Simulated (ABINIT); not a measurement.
Runs of ABINIT 10.8.3 (patched build) on MnRh. It takes space group P4/mmm (No. 123, tetragonal). Conventional cell: a = 2.779 Å, b = 2.779 Å, c = 3.560 Å, α = 90.00°, β = 90.00°, γ = 90.00°. Around Rh (site symmetry 4/mmm) lie 8 Mn at 2.65 Å and 4 Rh at 2.78 Å. Mn (site symmetry 4/mmm) is surrounded by 8 Rh at 2.65 Å and 4 Mn at 2.78 Å. 

```tsv
spin	k mesh	smearing	most SCF steps	mesh quality	gap on the mesh (eV)	pressure (GPa)	moment (μB)
non-collinear, ferromagnetic start	4 × 4 × 3	fermi-dirac 0.05 eV	80	coarse	none	(a)	3.20
collinear, ferromagnetic start	10 × 10 × 8	fermi-dirac 0.1 eV	-	not flagged	none	(b)	3.35
collinear, ferromagnetic start	10 × 10 × 8	cold-b (ABINIT) 0.1 eV	-	not flagged	none	0.1	3.32
collinear, ferromagnetic start	10 × 10 × 8	cold (ABINIT) 0.1 eV	-	not flagged	none	0.1	3.32
collinear, ferromagnetic start	10 × 10 × 8	gaussian 0.1 eV	-	not flagged	none	0.2	3.32
```

Alike in all rows: task single point; level PBE; potentials or basis JTH PAW PBE v2.0; cell as given; cutoff (eV) 707.

Fill in the values left out.

(a) -2.5; (b) 0.5.

Caveats: some runs use coarse meshes; small starting moments can end in a higher magnetic state in this program (some runs).

A k mesh can miss the band edges, and the runs leave out spin-orbit coupling on Rh.

A gap of «none» marks a metal or a gap under the smearing width.

Time and hardware: 5 timed runs behind this (PBE single point; inputs of 2 atoms) took 5.6 to 13 min of wall time each (median 9.4 min), on one thread of Arm Neoverse V1 or Arm Neoverse V2. Launch command: `abinit run.abi > log 2>&1`. The hosts were shared with other jobs, which can slow a run.
